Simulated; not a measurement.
Y as a substitutional atom in several crystals

Calculated with a plane-wave PAW code (scalar-relativistic, PAW set soft_2), not measured. Atoms are relaxed in small periodic supercells at the host's cell. Formation energies are those of the neutral defect, with atoms from and to the elements' standard states and no corrections; they are left out where an element with a U changes, an open 4f shell is known to end too high at times, atoms moved far or the cell holds a carrier in a band. Distances are those to the atoms of the nearest element, out to 1.25 times the shortest (mean and range); atoms of other elements can lie among them. They are left out where the atom moved off its site or the cell is too small to hold the shell. Moments under 0.05 μB aren't shown.

```
                    host  gap of the host (eV)  method  host atoms  formation energy (eV)              nearest element, host → defect (Å)  notes
Al2O3 (group 167), on Al                   6.0  PBEsol          40                   1.03  6 O: 1.92 (1.86 to 1.97) → 2.17 (2.05 to 2.28)      –
Al2O3 (group 167), on Al                   5.9     PBE          40                   1.00  6 O: 1.93 (1.87 to 1.99) → 2.18 (2.06 to 2.29)      –
 SiO2 (group 122), on Si                   5.8  PBEsol          24                      –                                4 O: 1.62 → 2.11    a b
 SiO2 (group 122), on Si                   5.7     PBE          24                      –                                4 O: 1.63 → 2.12    a b
  MgO (group 225), on Mg                   4.6  PBEsol          32                      –                                6 O: 2.11 → 2.18      b
  MgO (group 225), on Mg                   4.5     PBE          32                      –                                6 O: 2.13 → 2.20      b
  AlN (group 186), on Al                   4.1  PBEsol          36                      ?                                               ?      –
  AlN (group 186), on Al                   4.0     PBE          36                   1.51                 4 N: 1.91 → 2.16 (2.15 to 2.20)      –
```

Notes: a, atoms moved by 0.8 Å or more, so the name tells the start and not the end, and no energy is given; b, the neutral cell holds a carrier in a band of the host.

Q: What does the calculation give for the withheld row?

A: formation energy (eV): 1.45; nearest element, host → defect (Å): 4 N: 1.89 → 2.15 (2.13 to 2.19).

Caveats: atoms kept the symmetry of the start, so a distorted state could lie lower; small cells.

Timing: 40 of the runs behind this took 0.51 to 31 s of wall time each (median 3.1 s), on 8 threads of Arm Neoverse V1 or Arm Neoverse V2. Of these: PBEsol single point (4 runs, 24 to 40 atoms), 1.1 to 2.5 s each; PBE single point (4 runs, 24 to 40 atoms), 1.3 to 2.3 s each; PBEsol cell relaxation (4 runs, 2 to 10 atoms), 2 to 7.9 s each; PBE relaxation (6 runs, 24 to 40 atoms), 3.7 to 20 s each; PBE phonon run (2 runs), 3.7 to 28 s each; PBEsol phonon run (2 runs), 5.1 to 31 s each. Launch command: `dft run input.yaml --threads 8 --pin off --max-ram 16384MiB --backend cpu --events-out ev --progress --plain --runs-dir out`. Each time covers all that its run computed. The machines were shared with other jobs. The program was a development build.
